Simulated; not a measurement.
**What DFT gives for YbH4N2**

```
CELL_PARAMETERS angstrom
0.00000 5.17729 0.00000
5.17729 0.00000 0.00000
2.58864 2.58864 -5.18772
ATOMIC_POSITIONS crystal
Yb 0.00000 0.00000 0.00000
Yb 0.75000 0.25000 0.50000
N 0.24810 0.24810 0.50380
N 0.99810 0.49810 0.00380
N 0.50190 0.00190 0.99620
N 0.75190 0.75190 0.49620
H 0.30790 0.46489 0.38420
H 0.21489 0.55790 0.88420
H 0.30790 0.15091 0.38420
H 0.90091 0.55790 0.88420
H 0.44210 0.09909 0.11580
H 0.53511 0.69210 0.61580
H 0.44210 0.78511 0.11580
H 0.84909 0.69210 0.61580
```

Single point with PBE, no spin polarisation. Cutoff 420 eV, PAW datasets, 4×4×4 Γ-centred k mesh, fermi-dirac filling (width 0.1 eV).

**Question.** Give the Bader charges.

**Answer.** Bader charges in e: Yb +1.60, H +0.29, N -1.39. In the mean Yb gives up most and N takes most.

**Question.** Is it stable against the elements?

**Answer.** -0.52 eV an atom against the elements' usual phases (free molecules for gases, crystals otherwise, with no correction for O₂ or N₂), so it is bound against them; other compounds may still compete. Relaxing would lower it.

**Question.** Describe some of the short contacts.

**Answer.** N–H at 1.02 Å: least valence density 2.20 e/Å³ and ELF 0.97 there. Yb–N at 2.57 Å: least valence density 0.25 e/Å³ and ELF 0.09 there. Yb–H at 2.78 Å: least valence density 0.16 e/Å³ and ELF 0.12 there. These are pseudo-fields; inside the PAW spheres they differ from the all-electron ones.

**Question.** Metal or insulator?

**Answer.** It is a metal on this mesh, though the bands barely overlap, with about 0.46 states/eV a cell as the mean within 0.25 eV of the Fermi level, mostly N s (23 %), Yb s (21 %) and H s (19 %).

**Question.** Where is the largest force?

**Answer.** The largest is on N3 (and as large on other atoms): 1.04 eV/Å, components (0.00, 0.00, -1.04). It makes 127° with the line to a nearest neighbour, H7 at 1.02 Å.

**Question.** Is the cell too large or too small?

**Answer.** The pressure is 0.6 GPa (compression positive), so with the atoms held at these fractions the cell would first expand; the forces are large, so a full relaxation may end otherwise. The principal stresses -0.5, 1.2, 1.2 GPa differ, so its shape would change too.

Origin: a database entry at a rescaled volume. Caveats: no spin polarisation, so a magnetic state may lie lower; the k mesh is coarse if the cell is a metal; f levels without a U or exact exchange are poorly placed.

The run behind this (14 atoms in its input) took 3.5 min of wall time on one thread (processor not recorded). The program was a development build.
